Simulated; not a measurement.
What does the program print for the nuclei with this input?

The cell is a computed structure from the Materials Project (it need not be an observed phase).

```yaml
crystal:
  lattice:
    - [4.834465, -5.051336, 0.0]
    - [4.834465, 5.051336, 0.0]
    - [-0.40839, 0.0, 6.978745]
  atoms:
    - { symbol: Li, position: [0.74995, 0.228043, 0.272089] }
    - { symbol: Li, position: [0.228043, 0.74995, 0.772089] }
    - { symbol: Sr, position: [0.748232, 0.89687, 0.603254] }
    - { symbol: Sr, position: [0.099433, 0.250282, 0.900344] }
    - { symbol: Sr, position: [0.400987, 0.599076, 0.251431] }
    - { symbol: Sr, position: [0.89687, 0.748232, 0.103254] }
    - { symbol: Sr, position: [0.599076, 0.400987, 0.751431] }
    - { symbol: Sr, position: [0.250282, 0.099433, 0.400344] }
    - { symbol: Bi, position: [0.000661, 0.500296, 0.499044] }
    - { symbol: Bi, position: [0.500296, 0.000661, 0.999044] }
    - { symbol: O, position: [0.916752, 0.20796, 0.545028] }
    - { symbol: O, position: [0.051676, 0.421637, 0.208468] }
    - { symbol: O, position: [0.708192, 0.548885, 0.423566] }
    - { symbol: O, position: [0.20796, 0.916752, 0.045028] }
    - { symbol: O, position: [0.548885, 0.708192, 0.923566] }
    - { symbol: O, position: [0.421637, 0.051676, 0.708468] }
    - { symbol: O, position: [0.076579, 0.792646, 0.451018] }
    - { symbol: O, position: [0.955331, 0.582143, 0.79213] }
    - { symbol: O, position: [0.290577, 0.447992, 0.579428] }
    - { symbol: O, position: [0.792646, 0.076579, 0.951018] }
    - { symbol: O, position: [0.447992, 0.290577, 0.079428] }
    - { symbol: O, position: [0.582143, 0.955331, 0.29213] }
kpoints:
  mp_grid: { grid: [3, 3, 3] }
scf:
  occupations: { method: fermi_dirac, width: 0.02 }
hamiltonian:
  xc: pbe
  pseudopotentials: { kind: paw }
output:
  forces: true
  stress: true
  populations: true
  efg:
    quadrupole_moments_barn: { Li: -0.0401, Sr: 0.305, Bi: -0.516, O: -0.02558 }
    contact_densities: true
```

```sh
dft run input.yaml --threads 1 --pin off --max-ram 2560MiB --backend cpu --events-out ev --progress --plain --runs-dir out
```

Of the output, the block on the nuclei alone is shown; the set-up, the SCF iterations, energies, forces and stress are cut. One atom of each set with nearly equal values is shown.

```
--- PAW observables at the nuclei: V_zz in 10²¹ V/m², potentials from the cell's mean, atoms counted from 1 ---
  atom   1  Li V_zz =    +0.096264   η = 0.0314   by run symmetry: allowed   C_q = -0.0933 MHz
            electrostatic potential = -171.421928 V   contact ρ = 94.319685 e/Å³
  atom   3  Sr V_zz =    -3.620435   η = 0.3218   by run symmetry: allowed   C_q = -26.7002 MHz
            electrostatic potential = -5510.556138 V   contact ρ = 401064.375693 e/Å³
  atom   4  Sr V_zz =    -2.771245   η = 0.4048   by run symmetry: allowed   C_q = -20.4376 MHz
            electrostatic potential = -5510.535149 V   contact ρ = 401064.324909 e/Å³
  atom   5  Sr V_zz =    -3.119677   η = 0.2493   by run symmetry: allowed   C_q = -23.0072 MHz
            electrostatic potential = -5510.546688 V   contact ρ = 401064.354514 e/Å³
  atom   9  Bi V_zz =    +1.024006   η = 0.5243   by run symmetry: allowed   C_q = -12.7763 MHz
            electrostatic potential = -17827.719976 V   contact ρ = 17905567.405759 e/Å³
  atom  11  O  V_zz =    +8.044010   η = 0.0807   by run symmetry: allowed   C_q = -4.9754 MHz
            electrostatic potential = -624.785766 V   contact ρ = 2158.454619 e/Å³
  atom  12  O  V_zz =    +8.407221   η = 0.1072   by run symmetry: allowed   C_q = -5.2000 MHz
            electrostatic potential = -624.865686 V   contact ρ = 2158.589334 e/Å³
  atom  13  O  V_zz =    +8.271032   η = 0.0702   by run symmetry: allowed   C_q = -5.1158 MHz
            electrostatic potential = -624.837122 V   contact ρ = 2158.542197 e/Å³
  atom  17  O  V_zz =    +8.298058   η = 0.0667   by run symmetry: allowed   C_q = -5.1325 MHz
            electrostatic potential = -624.851401 V   contact ρ = 2158.567576 e/Å³
  atom  18  O  V_zz =    +7.941254   η = 0.1014   by run symmetry: allowed   C_q = -4.9118 MHz
            electrostatic potential = -624.779966 V   contact ρ = 2158.419866 e/Å³
  atom  19  O  V_zz =    +8.486351   η = 0.0863   by run symmetry: allowed   C_q = -5.2490 MHz
            electrostatic potential = -624.857605 V   contact ρ = 2158.599597 e/Å³
```

Hardware: 1 thread of Intel Xeon Platinum 8375C CPU @ 2.90GHz (Ice Lake) (x86_64; 16 cores open to the job, memory cap 2.5 GiB, no GPU), a shared host with a load of 0.9 a core. Wall time 82 s, CPU time 82 s, peak memory 0.76 GiB.

Spin–orbit coupling is left out, which by the program's warning shifts gradients at and beside heavy atoms such as Bi by some per cent, and by up to a factor of two. With these PAW files V_zz is typically within 2 to 3 % of all-electron values, but misses above 10 % occur on Li.
